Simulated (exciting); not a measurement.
**CsI: single point with PBEsol**

The system is CsI.

```
Cs I
1.0
     0.00000    3.90508    3.90508
     3.90508    0.00000    3.90508
     3.90508    3.90508    0.00000
Cs I
1 1
Direct
  0.00000 0.00000 0.00000
  0.50000 0.50000 0.50000
```

The cell comes from a database or a generator and needn't be the stable form of this composition.

* Program: exciting sodium
* Task: single point
* Functional: PBEsol
* Potentials or basis: all-electron LAPW+lo, shipped species files, valence relativity iora*
* rgkmax: 9
* k mesh: 6 × 6 × 6
* Occupations: gaussian, width 0.05 eV
* Spin: no spin polarisation

| Item | Value |
| --- | --- |
| Band gap on the k mesh | 3.79 eV, direct |

Levels at points of the mesh, in eV from the valence-band top:
| k point | band 16 | band 17 | band 18 | band 19 | band 20 | band 21 |
| --- | --- | --- | --- | --- | --- | --- |
| (0.00, 0.00, 0.00) | 0.00 | 0.00 | 0.00 | 3.79 | 5.63 | 5.63 |
| (0.50, 0.00, 0.00) | -0.78 | -0.33 | -0.33 | 5.77 | 6.28 | 7.33 |
| (0.50, 0.50, 0.00) | -0.30 | -0.10 | -0.10 | 4.43 | 5.79 | 6.96 |

It took 6.4 min on 1 thread of Arm Neoverse V2, on a shared host, peak memory 0.19 GiB.

Caveat: spin-orbit coupling is left out, which moves the levels of the heavy elements. As with any semilocal functional, this PBEsol gap is likely too small.
